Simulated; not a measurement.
A plane-wave DFT run (scalar-relativistic PAW potentials unless the input names others): input and command.

```yaml
crystal:
  lattice:
    - [5.9247117652, 0.0, 0.0]
    - [0.0, 5.9247117652, 0.0]
    - [0.0, 0.0, 6.9711569698]
  atoms:
    - { symbol: Ge, position: [0.0886848375, 0.0886848375, 0.0] }
    - { symbol: Ge, position: [0.4113151625, 0.5886848375, 0.75] }
    - { symbol: Ge, position: [0.9113151625, 0.9113151625, 0.5] }
    - { symbol: Ge, position: [0.5886848375, 0.4113151625, 0.25] }
    - { symbol: Ge, position: [0.1716473518, 0.3694250636, 0.2567869298] }
    - { symbol: Ge, position: [0.1305749364, 0.6716473518, 0.0067869298] }
    - { symbol: Ge, position: [0.8283526482, 0.6305749364, 0.7567869298] }
    - { symbol: Ge, position: [0.8694250636, 0.3283526482, 0.5067869298] }
    - { symbol: Ge, position: [0.6716473518, 0.1305749364, -0.0067869298] }
    - { symbol: Ge, position: [0.6305749364, 0.8283526482, 0.2432130702] }
    - { symbol: Ge, position: [0.3283526482, 0.8694250636, 0.4932130702] }
    - { symbol: Ge, position: [0.3694250636, 0.1716473518, 0.7432130702] }
basis:
  ecutwfc: 420
kpoints:
  mp_grid: { grid: [6, 6, 4] }
hamiltonian:
  xc: pbesol
scf:
  occupations: { method: gaussian, width: 0.02 }
  max_iter: 80
output:
  forces: true
  EIGENVALUES: true
  stress: true
```

```bash
dft run input.yaml --threads 4 --pin off --max-ram 12288MiB --backend cpu --events-out ev --progress --plain --runs-dir out
```

Problem. Will this input run?

Solution. The program refuses it, because of a misspelt key (the key output.eigenvalues typed as EIGENVALUES). With the key spelt rightly it is accepted.

Abridged log:
```
Error: YAML parse error: error: line 30 column 3: unknown field `EIGENVALUES`, expected one of write_density, write_potential, write_potential_components, volumetric_format, write_bands, fatbands, populations, hubbard, elf, band_densities, bader, dos, optics, efg, charged_corrections, wannier, polarization, topological_invariants, transmission, current_voltage, crpa, pair_interaction, rpa_energy, embedding, core_levels, xc_energy_on_converged_density, boltztrap, local_orbitals, orbitals, eigenstates, states_by_energy, atomic_orbital_hamiltonian, active_space, given_orbital_levels, support_matr ...
  --> <input>:30:3
   |
28 | output:
29 |   forces: true
30 |   EIGENVALUES: true
   |   ^ unknown field `EIGENVALUES`, expected one of write_density, write_potential, write_potential_components, volumetric_format, write_bands, fatbands, populations, hubbard, elf, band_densities, bader, dos, optics, efg, charged_corrections, wannier, polarization, topological_invariants, transmission, current_voltage, crpa, pair_interaction, rpa_energy, embedding, core_levels, xc_energy_on_converged_density, boltztrap, local_orbitals, orbitals, eigenstates, states_by_energy, atomic_orbital_hamiltonian, active_space, given_orbital_levels, support_matrices, forces, stress, cutoff_correction,  ...
31 |   stress: true
   |
```